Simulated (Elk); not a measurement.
The system is NbRu.

```
CELL_PARAMETERS angstrom
3.00000 0.00000 0.00000
0.00000 3.00000 0.00000
0.00000 0.00000 3.38000
ATOMIC_POSITIONS crystal
Ru 0.50000 0.50000 0.50000
Nb 0.00000 0.00000 0.00000
```

Program: Elk 11.2.3 (patched build). Alike in all runs: level PBEsol; cell as given; smearing fermi-dirac 0.05 eV. Hardware: 2 threads of Arm Neoverse V2 (shared host).

Task: Order these runs on this cell by their wall time, lowest first.
A. task single point; potentials or basis APW+lo converged; spin off; k mesh 9 × 9 × 8; tasks [0, 33, 43, 53]; muffin-tin radii Ru 2.4, Nb 2.4 bohr; gmaxvr 20; nxlo 2; lorbcnd yes; rgkmax 10
B. task band structure; potentials or basis APW+lo; spin SOC, no magnetisation; k mesh 7 × 7 × 6; tasks [0, 21]; muffin-tin radii Nb 2.4, Ru 2.4 bohr; gmaxvr 14; rgkmax 8
C. task band structure; potentials or basis APW+lo; spin off; k mesh 7 × 7 × 6; tasks [0, 21]; muffin-tin radii Nb 2.4, Ru 2.4 bohr; gmaxvr 14; rgkmax 8

Result: C (26 s), A (100 s), B (310 s).
